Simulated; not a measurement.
PtS2:

```xyz
3
Lattice="3.5432 0.0000 0.0000 -1.7716 3.0685 0.0000 0.0000 0.0000 5.0388" Properties=species:S:1:pos:R:3 pbc="T T T"
Pt    0.0000    0.0000    0.0000
S     1.7716    1.0228    3.8950
S     0.0000    2.0457    1.1438
```

Program: an electronic-structure code. Alike in all runs: potentials or basis all-electron LAPW, scalar-relativistic; no spin polarisation; cell as given; basis error allowed 0.002 eV/atom.

Task: Order these runs on this cell by their pressure, lowest first.
A. level r2SCAN; k mesh 9 × 9 × 5; cutoff (eV) 274; smearing fermi-dirac 0.05 eV
B. level LDA; k mesh 9 × 9 × 5; cutoff (eV) 275; smearing fermi-dirac 0.05 eV
C. level PBE; k mesh 9 × 9 × 5; cutoff (eV) 274; smearing fermi-dirac 0.05 eV
D. level PBEsol; k mesh 5 × 5 × 3; cutoff (eV) 274; smearing fermi-dirac 0.03 eV

Result: B (3.6 GPa), D (6.4 GPa), A (9.3 GPa), C (11.6 GPa).

Not every run made on this cell is shown here.

Timing: 4 timed runs behind this (inputs of 3 atoms) needed 2.4 to 31 s of wall time each, on 2 threads of AMD EPYC 7R43 (Zen 3) or Intel Xeon 6975P-C (Granite Rapids). The hosts were shared, and the program was a development build.
